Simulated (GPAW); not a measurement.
# CoSi (P2_13) in GPAW: settings compared, part 2 of 3

GPAW 26.7.0. Earlier steps stand in the parts before.

## (4) Single point, LDA+U, collinear spin, ferromagnetic start (atoms moved at random, drawn with an rms of 0.05 Å)

Contents of run.py:

```python
from ase import Atoms
from ase.dft.bandgap import bandgap
from ase.io import write
from ase.units import GPa
from gpaw import GPAW, PW

atoms = Atoms(['Co', 'Co', 'Co', 'Co', 'Si', 'Si', 'Si', 'Si'],
              cell=[[4.438, 0.0, 0.0],
                    [0.0, 4.438, 0.0],
                    [0.0, 0.0, 4.438]],
              scaled_positions=[[0.859259, 0.649793, 0.372913],
                                [0.629182, 0.364101, 0.866296],
                                [0.358158, 0.855924, 0.636336],
                                [0.139602, 0.136953, 0.147878],
                                [0.162286, 0.336115, 0.66315],
                                [0.340917, 0.650033, 0.154665],
                                [0.656078, 0.17176, 0.345053],
                                [0.845516, 0.83864, 0.831551]],
              pbc=True)
atoms.set_initial_magnetic_moments([2.0, 2.0, 2.0, 2.0, 0.0, 0.0, 0.0, 0.0])

calc = GPAW(mode=PW(500),
            xc='LDA',
            kpts={'size': (3, 3, 3), 'gamma': True},
            occupations={'name': 'fermi-dirac', 'width': 0.01},
            setups={'Co': ':d,4.5'},
            nbands=51,
            convergence={'density': 1e-05, 'energy': 1e-05},
            maxiter=150,
            txt='gpaw.txt')
atoms.calc = calc
energy = atoms.get_potential_energy()
forces = atoms.get_forces()
stress = atoms.get_stress()
calc.write('gs.gpw')
write('result.traj', atoms)
print(f'Energy: {energy:.6f} eV')
print('Forces (eV/A):')
print(forces.round(4))
print('Stress (GPa):', (stress / GPa).round(3))
print('Moments:', calc.get_magnetic_moments().round(3))
print('Fermi level:', round(calc.get_fermi_level(), 4), 'eV')
print(f'Gap: {bandgap(calc)[0]:.4f} eV, direct: {bandgap(calc, direct=True)[0]:.4f} eV')
```

Potentials or basis: the program's PAW data sets (release 1.2.1) made for this functional, pw.

The run is started by

```console
OMP_NUM_THREADS=1 python run.py
```

gpaw.txt:

```text
__  _  _
 | _ |_)|_||  |
 |__||  | ||/\| - 26.7.0

Input parameters:
  mode=PW(ecut=500.0),
  convergence={'density': 1e-05, 'energy': 1e-05},
  kpts=MonkhorstPack(size=(3, 3, 3), gamma=True),
  maxiter=150,
  nbands=51,
  occupations=Occupations(name='fermi-dirac', width=0.01),
  setups={'Co': ':d,4.5'},
  xc=XC(name='LDA')

Diagonalizing LCAO Hamiltonian
Converting LCAO to pw mode
    .----------.
   /|        Si|
  / |   Co     |
 *  |    Co    |
 |  Si      Co |
 |  .--Si------.
 | /     Si   /
 |/Co        /
 *----------*

Atoms  # Å, Bohr magnetons
|   | symbol |        x |        y |        z |    initial magnetic moments |
|---|--------|----------|----------|----------|-----------------------------|
| 0 |     Co | 3.813391 | 2.883781 | 1.654988 | ( 0.0000,  0.0000,  2.0000) |
| 1 |     Co | 2.792310 | 1.615880 | 3.844622 | ( 0.0000,  0.0000,  2.0000) |
| 2 |     Co | 1.589505 | 3.798591 | 2.824059 | ( 0.0000,  0.0000,  2.0000) |
| 3 |     Co | 0.619554 | 0.607797 | 0.656283 | ( 0.0000,  0.0000,  2.0000) |
| 4 |     Si | 0.720225 | 1.491678 | 2.943060 | ( 0.0000,  0.0000,  0.0000) |
| 5 |     Si | 1.512990 | 2.884846 | 0.686403 | ( 0.0000,  0.0000,  0.0000) |
| 6 |     Si | 2.911674 | 0.762271 | 1.531345 | ( 0.0000,  0.0000,  0.0000) |
| 7 |     Si | 3.752400 | 3.721884 | 3.690423 | ( 0.0000,  0.0000,  0.0000) |

Unit cell  # Å
| periodic |        x |        y |        z |  lengths |    angles |
|----------|----------|----------|----------|----------|-----------|
|      yes | 4.438000 | 0.000000 | 0.000000 | 4.438000 | 90.000000 |
|      yes | 0.000000 | 4.438000 | 0.000000 | 4.438000 | 90.000000 |
|      yes | 0.000000 | 0.000000 | 4.438000 | 4.438000 | 90.000000 |

Number of symmetries: 1
Symmetry operations  # r_c * U_cc + t_c -> r_c
|   | kind |            matrix            |
|---|------|------------------------------|
| 0 |  E   |  1, 0, 0,  0, 1, 0,  0, 0, 1 |

BZ-sampling:
  Number of BZ points: 27
  Number of IBZ points: 14

  Monkhorst-Pack size: [3, 3, 3]
  Monkhorst-Pack shift: [0, 0, 0]

K-points  # in reciprocal-cell coordinates
|     |                                coordinates |     weight |
|-----|--------------------------------------------|------------|
[... 134 lines left out ...]
|iter:  13| |  -51.120716 | -5.13 | -2.94 |  +3.9943|
|iter:  14| |  -51.120839c| -5.99 | -3.46 |  +3.9987|
|iter:  15| |  -51.121012c| -5.68 | -3.68 |  +4.0017|
|iter:  16| |  -51.121107c| -5.63 | -3.82 |  +4.0014|
|iter:  17| |  -51.121116c| -6.66 | -4.06 |  +4.0002|
|iter:  18| |  -51.121120c| -6.86 | -4.16 |  +4.0004|
|iter:  19| |  -51.121120c| -7.67c| -4.18 |  +4.0003|
|iter:  20| |  -51.121121c| -7.95c| -4.55 |  +4.0001|
|iter:  21| |  -51.121121c| -7.97c| -4.57 |  +3.9999|
|iter:  22| |  -51.121122c| -7.70c| -4.88 |  +3.9999|
|iter:  23| |  -51.121122c| -8.17c| -5.13c|  +4.0000|

Converged in 23 steps
Energy contributions relative to reference atoms: (reference = -182787.919548)

Energy contributions:
  Kinetic:         125.900546
  Coulomb:         -97.681051
  Zero:             -0.006293
  External:          0.000000
  Xc:              -79.333936
  Entropy:          -0.000775
  Spinorbit:         0.000000
  ----------------------------
  Free energy:     -51.121509
  Extrapolated:    -51.121122

dipole moment: (0.134847, -0.050868, 0.263833)  # |e|*Ang

Total magnetic moment: (0.000000, 0.000000, 3.999963)

Local magnetic moments
|        x |        y |         z |
|----------|----------|-----------|
| 0.000000 | 0.000000 |  1.154407 |  # Co   0
| 0.000000 | 0.000000 |  1.143967 |  # Co   1
| 0.000000 | 0.000000 |  1.152748 |  # Co   2
| 0.000000 | 0.000000 |  1.178443 |  # Co   3
| 0.000000 | 0.000000 | -0.046482 |  # Si   4
| 0.000000 | 0.000000 | -0.050080 |  # Si   5
| 0.000000 | 0.000000 | -0.047721 |  # Si   6
| 0.000000 | 0.000000 | -0.048974 |  # Si   7

Fermi level: 11.806
Eigenvalues  # (at kpt = [0.000, 0.000, 0.000])
| band index |      eig [eV] | occ [0-1] |      eig [eV] | occ [0-1] |
|------------|---------------|-----------|---------------|-----------|
|          0 |        -2.160 |     1.000 |        -2.211 |     1.000 |
|        ... |               |           |               |           |
|         18 |         7.999 |     1.000 |         9.512 |     1.000 |
|         19 |         9.101 |     1.000 |        10.366 |     1.000 |
|         20 |         9.140 |     1.000 |        10.389 |     1.000 |
|         21 |         9.179 |     1.000 |        10.522 |     1.000 |
|         22 |         9.229 |     1.000 |        10.555 |     1.000 |
|         23 |         9.236 |     1.000 |        10.604 |     1.000 |
|         24 |         9.767 |     1.000 |        12.658 |     0.000 |
|         25 |         9.797 |     1.000 |        12.762 |     0.000 |
|         26 |         9.881 |     1.000 |        12.809 |     0.000 |
|         27 |        13.145 |     0.000 |        13.933 |     0.000 |
|         28 |        13.243 |     0.000 |        14.030 |     0.000 |
|         29 |        13.365 |     0.000 |        14.148 |     0.000 |
|         30 |        13.522 |     0.000 |        15.036 |     0.000 |
|         31 |        13.611 |     0.000 |        15.171 |     0.000 |
|         32 |        14.371 |     0.000 |        15.259 |     0.000 |
|        ... |               |           |               |           |
|         50 |        28.425 |     0.000 |        28.557 |     0.000 |

No gap
No difference between direct/indirect transitions

Forces  # eV/Ang
|        x |        y |        z |
|----------|----------|----------|
|  0.16122 | -0.62760 | -0.80568 |  # Co   0
|  0.76290 | -0.31890 | -0.22392 |  # Co   1
|  0.21409 |  0.20884 |  0.10640 |  # Co   2
| -0.27591 |  0.02996 | -0.37785 |  # Co   3
| -0.56377 |  0.22770 | -0.28756 |  # Si   4
| -0.21786 |  0.52293 |  0.33985 |  # Si   5
| -0.07295 | -0.60810 |  0.22352 |  # Si   6
| -0.00771 |  0.56508 |  1.02520 |  # Si   7

Stress tensor  # eV/Ang^3
|        x |         y |         z |
|----------|-----------|-----------|
| 0.040500 |  0.002983 |  0.003555 |
| 0.002983 |  0.041337 | -0.008095 |
| 0.003555 | -0.008095 |  0.032528 |

# Writing to gs.gpw (mode='')
```

Run time: 1.9 min. Hardware: 1 thread of Intel Xeon Platinum 8488C (Sapphire Rapids), shared host; peak memory 0.23 GiB.

What came out:

```
Free energy            : -51.1215 eV
Pressure               : -6.1 GPa
Largest force          : 1.171 eV/Å
Band gap on the k mesh : none (metal or under the smearing width)
Net moment             : 4.00 μB per cell
Site moments           : Co +1.15, +1.14, +1.18; Si -0.05 μB
```

Forces on the atoms (eV/Å):
```
Co   0.161 -0.628 -0.806
Co   0.763 -0.319 -0.224
Co   0.214  0.209  0.106
Co  -0.276  0.030 -0.378
Si  -0.564  0.228 -0.288
Si  -0.218  0.523  0.340
Si  -0.073 -0.608  0.224
Si  -0.008  0.565  1.025
```

Levels at points of the mesh, in eV from the Fermi level:
Spin up:
```tsv
k point	band 25	band 26	band 27	band 28	band 29	band 30	band 31	band 32
(0.00, 0.00, 0.00)	-2.04	-2.01	-1.92	1.34	1.44	1.56	1.72	1.80
```
Spin down:
```
           k point  band 20  band 21  band 22  band 23  band 24  band 25  band 26  band 27  band 28  band 29
(0.00, 0.00, 0.00)    -1.44    -1.42    -1.28    -1.25    -1.20     0.85     0.96     1.00     2.13     2.22
```

Caveat: the k mesh is coarse (spacing up to 0.47 Å⁻¹), so the values aren't converged; the cutoff is short for stress and forces, so pressures can be off by a GPa or more; the U is typed as a test and isn't derived for this compound.

## (5) Optical spectrum, LDA+U, collinear spin, ferromagnetic start (atoms moved at random, drawn with an rms of 0.05 Å)

run.py, as its differences from that of step 4:

```diff
@@ -3,4 +3,4 @@
 from ase.io import write
-from ase.units import GPa
 from gpaw import GPAW, PW
+from gpaw.response.df import DielectricFunction
 
@@ -24,7 +24,7 @@
             kpts={'size': (3, 3, 3), 'gamma': True},
-            occupations={'name': 'fermi-dirac', 'width': 0.01},
+            occupations={'name': 'fermi-dirac', 'width': 0.05},
             setups={'Co': ':d,4.5'},
             nbands=51,
-            convergence={'density': 1e-05, 'energy': 1e-05},
-            maxiter=150,
+            convergence={'density': 1e-06},
+            maxiter=50,
             txt='gpaw.txt')
@@ -32,4 +32,2 @@
 energy = atoms.get_potential_energy()
-forces = atoms.get_forces()
-stress = atoms.get_stress()
 calc.write('gs.gpw')
@@ -37,5 +35,2 @@
 print(f'Energy: {energy:.6f} eV')
-print('Forces (eV/A):')
-print(forces.round(4))
-print('Stress (GPa):', (stress / GPa).round(3))
 print('Moments:', calc.get_magnetic_moments().round(3))
@@ -43 +38,11 @@
 print(f'Gap: {bandgap(calc)[0]:.4f} eV, direct: {bandgap(calc, direct=True)[0]:.4f} eV')
+
+dense = calc.fixed_density(kpts={'size': (3, 3, 3), 'gamma': True},
+                           nbands=56, convergence={'bands': 50},
+                           update_fermi_level=True, txt='dense.txt')
+dense.write('dense.gpw', mode='all')
+
+df = DielectricFunction('dense.gpw', frequencies={'type': 'nonlinear', 'domega0': 0.05, 'omega2': 20},
+                        eta=0.5, ecut=120, nbands=50, rate='eta', txt='df.txt')
+for direction in ['x', 'y', 'z']:
+    df.get_dielectric_function(xc='RPA', direction=direction, filename=f'df_{direction}.csv')
```

Potentials or basis: the program's PAW data sets (release 1.2.1) made for this functional, pw.

The run is started by

```console
OMP_NUM_THREADS=1 python run.py
```

gpaw.txt:

```text
__  _  _
 | _ |_)|_||  |
 |__||  | ||/\| - 26.7.0

Input parameters:
  mode=PW(ecut=500.0),
  convergence={'density': 1e-06},
  kpts=MonkhorstPack(size=(3, 3, 3), gamma=True),
  maxiter=50,
  nbands=51,
  occupations=Occupations(name='fermi-dirac', width=0.05),
  setups={'Co': ':d,4.5'},
  xc=XC(name='LDA')

Diagonalizing LCAO Hamiltonian
Converting LCAO to pw mode
    .----------.
   /|        Si|
  / |   Co     |
 *  |    Co    |
 |  Si      Co |
 |  .--Si------.
 | /     Si   /
 |/Co        /
 *----------*

Atoms  # Å, Bohr magnetons
|   | symbol |        x |        y |        z |    initial magnetic moments |
|---|--------|----------|----------|----------|-----------------------------|
| 0 |     Co | 3.813391 | 2.883781 | 1.654988 | ( 0.0000,  0.0000,  2.0000) |
| 1 |     Co | 2.792310 | 1.615880 | 3.844622 | ( 0.0000,  0.0000,  2.0000) |
| 2 |     Co | 1.589505 | 3.798591 | 2.824059 | ( 0.0000,  0.0000,  2.0000) |
| 3 |     Co | 0.619554 | 0.607797 | 0.656283 | ( 0.0000,  0.0000,  2.0000) |
| 4 |     Si | 0.720225 | 1.491678 | 2.943060 | ( 0.0000,  0.0000,  0.0000) |
| 5 |     Si | 1.512990 | 2.884846 | 0.686403 | ( 0.0000,  0.0000,  0.0000) |
| 6 |     Si | 2.911674 | 0.762271 | 1.531345 | ( 0.0000,  0.0000,  0.0000) |
| 7 |     Si | 3.752400 | 3.721884 | 3.690423 | ( 0.0000,  0.0000,  0.0000) |

Unit cell  # Å
| periodic |        x |        y |        z |  lengths |    angles |
|----------|----------|----------|----------|----------|-----------|
|      yes | 4.438000 | 0.000000 | 0.000000 | 4.438000 | 90.000000 |
|      yes | 0.000000 | 4.438000 | 0.000000 | 4.438000 | 90.000000 |
|      yes | 0.000000 | 0.000000 | 4.438000 | 4.438000 | 90.000000 |

Number of symmetries: 1
Symmetry operations  # r_c * U_cc + t_c -> r_c
|   | kind |            matrix            |
|---|------|------------------------------|
| 0 |  E   |  1, 0, 0,  0, 1, 0,  0, 0, 1 |

BZ-sampling:
  Number of BZ points: 27
  Number of IBZ points: 14

  Monkhorst-Pack size: [3, 3, 3]
  Monkhorst-Pack shift: [0, 0, 0]

K-points  # in reciprocal-cell coordinates
[... 126 lines left out ...]
|iter:   3| |  -49.604191 | -1.78 | -0.86 |  +7.1692|
|iter:   4| |  -50.105118 | -1.74 | -1.00 |  +6.0642|
|iter:   5| |  -50.798343 | -1.98 | -1.21 |  +4.7762|
|iter:   6| |  -50.939380 | -2.28 | -1.49 |  +4.3942|
|iter:   7| |  -51.062014 | -2.37 | -1.63 |  +3.9837|
|iter:   8| |  -51.114074 | -3.00 | -1.99 |  +3.9556|
|iter:   9| |  -51.107758 | -3.55 | -2.02 |  +3.9282|
|iter:  10| |  -51.119438c| -3.59 | -2.24 |  +3.9442|
|iter:  11| |  -51.121496c| -3.89 | -2.56 |  +3.9756|
|iter:  12| |  -51.121065c| -4.42 | -2.73 |  +3.9744|
|iter:  13| |  -51.121407c| -5.08 | -2.89 |  +3.9960|
|iter:  14| |  -51.121540c| -5.92 | -3.52 |  +3.9996|
|iter:  15| |  -51.121683c| -5.72 | -3.71 |  +4.0013|
|iter:  16| |  -51.121763c| -5.65 | -3.80 |  +4.0009|
|iter:  17| |  -51.121773c| -6.56 | -4.07 |  +4.0004|
|iter:  18| |  -51.121771c| -7.09 | -4.01 |  +4.0004|
|iter:  19| |  -51.121773c| -7.67c| -4.26 |  +4.0001|
|iter:  20| |  -51.121776c| -7.38 | -4.58 |  +4.0000|
|iter:  21| |  -51.121776c| -7.90c| -4.41 |  +3.9998|
|iter:  22| |  -51.121778c| -7.67c| -4.82 |  +4.0000|
|iter:  23| |  -51.121778c| -8.05c| -5.03 |  +4.0000|
|iter:  24| |  -51.121779c| -8.08c| -5.24 |  +4.0000|
|iter:  25| |  -51.121779c| -8.34c| -5.41 |  +4.0000|
|iter:  26| |  -51.121779c| -8.78c| -5.61 |  +4.0000|
|iter:  27| |  -51.121779c| -9.07c| -5.87 |  +4.0000|
|iter:  28| |  -51.121779c| -9.38c| -6.06c|  +4.0000|

Converged in 28 steps
Energy contributions relative to reference atoms: (reference = -182787.919548)

Energy contributions:
  Kinetic:         126.316248
  Coulomb:         -98.039345
  Zero:             -0.007242
  External:          0.000000
  Xc:              -79.383560
  Entropy:          -0.015761
  Spinorbit:         0.000000
  ----------------------------
  Free energy:     -51.129659
  Extrapolated:    -51.121779

dipole moment: (0.134938, -0.050999, 0.263680)  # |e|*Ang

Total magnetic moment: (0.000000, 0.000000, 3.999997)

Local magnetic moments
|        x |        y |         z |
|----------|----------|-----------|
| 0.000000 | 0.000000 |  1.156095 |  # Co   0
| 0.000000 | 0.000000 |  1.144388 |  # Co   1
| 0.000000 | 0.000000 |  1.156524 |  # Co   2
| 0.000000 | 0.000000 |  1.180592 |  # Co   3
| 0.000000 | 0.000000 | -0.046255 |  # Si   4
| 0.000000 | 0.000000 | -0.050390 |  # Si   5
| 0.000000 | 0.000000 | -0.047526 |  # Si   6
| 0.000000 | 0.000000 | -0.049097 |  # Si   7

Fermi level: 11.815
Eigenvalues  # (at kpt = [0.000, 0.000, 0.000])
| band index |      eig [eV] | occ [0-1] |      eig [eV] | occ [0-1] |
|------------|---------------|-----------|---------------|-----------|
|          0 |        -2.159 |     1.000 |        -2.212 |     1.000 |
|        ... |               |           |               |           |
|         18 |         8.002 |     1.000 |         9.512 |     1.000 |
|         19 |         9.101 |     1.000 |        10.369 |     1.000 |
|         20 |         9.138 |     1.000 |        10.393 |     1.000 |
|         21 |         9.175 |     1.000 |        10.525 |     1.000 |
|         22 |         9.228 |     1.000 |        10.562 |     1.000 |
|         23 |         9.232 |     1.000 |        10.609 |     1.000 |
|         24 |         9.767 |     1.000 |        12.663 |     0.000 |
|         25 |         9.795 |     1.000 |        12.768 |     0.000 |
|         26 |         9.880 |     1.000 |        12.813 |     0.000 |
|         27 |        13.145 |     0.000 |        13.937 |     0.000 |
|         28 |        13.242 |     0.000 |        14.034 |     0.000 |
|         29 |        13.365 |     0.000 |        14.152 |     0.000 |
|         30 |        13.523 |     0.000 |        15.038 |     0.000 |
|         31 |        13.614 |     0.000 |        15.172 |     0.000 |
|         32 |        14.371 |     0.000 |        15.261 |     0.000 |
|        ... |               |           |               |           |
|         50 |        28.421 |     0.000 |        28.537 |     0.000 |

No gap
No difference between direct/indirect transitions
# Writing to gs.gpw (mode='')
```

df.txt:

```text
NonLinearFrequencyDescriptor(from 0.000 to 30.654 eV, 376 points)
NonLinearFrequencyDescriptor(from 0.000 to 30.654 eV, 376 points)

Calculating chi0 body with:
    Ground state adapter containing:
    Number of spins: 2
    Number of kpoints: 27
    Number of irreducible kpoints: 14
    Number of completely occupied states: 24
    Number of partially occupied states: 30

    Linear response parametrization:
    q_c: [0.0, 0.0, 0.0]
    Number of frequency points: 376
[... 43 lines left out ...]
    Number of kpoints: 27
    Number of irreducible kpoints: 14
    Number of completely occupied states: 24
    Number of partially occupied states: 30

Symmetries of q_c:
    Direct symmetries (Uq -> q): 1
    Indirect symmetries (TUq -> q): 1
In total 2 allowed symmetries.

Integral kind: intraband
Plasma frequency:
[[2.64+0.j   0.64+0.j   0.  -0.89j]
 [0.64+0.j   2.64-0.j   1.56-0.j  ]
 [0.  -0.89j 1.56-0.j   3.46-0.j  ]]

Finished calculating chi0
```

It took 4.3 min on 1 thread of Intel Xeon Platinum 8488C (Sapphire Rapids), shared host; peak memory 1.5 GiB.

These settings aren't checked as converged: the numbers below hold their error.

Results:

```
Free energy            : -51.1297 eV
Band gap on the k mesh : none (metal or under the smearing width)
Net moment             : 4.00 μB per cell
Site moments           : Co +1.16, +1.14, +1.18; Si -0.05 μB
```

Caveat: the k mesh is coarse (spacing up to 0.47 Å⁻¹), so the values aren't converged; the intraband term hangs on this k mesh; the long-wavelength limit can be off by several per cent where d states take part; response on these states lacks terms of the Hamiltonian; spectra need much finer meshes, so this one isn't converged; independent-particle spectra lack excitons; the U is typed as a test and isn't derived for this compound.

[end of part 2 of 3]
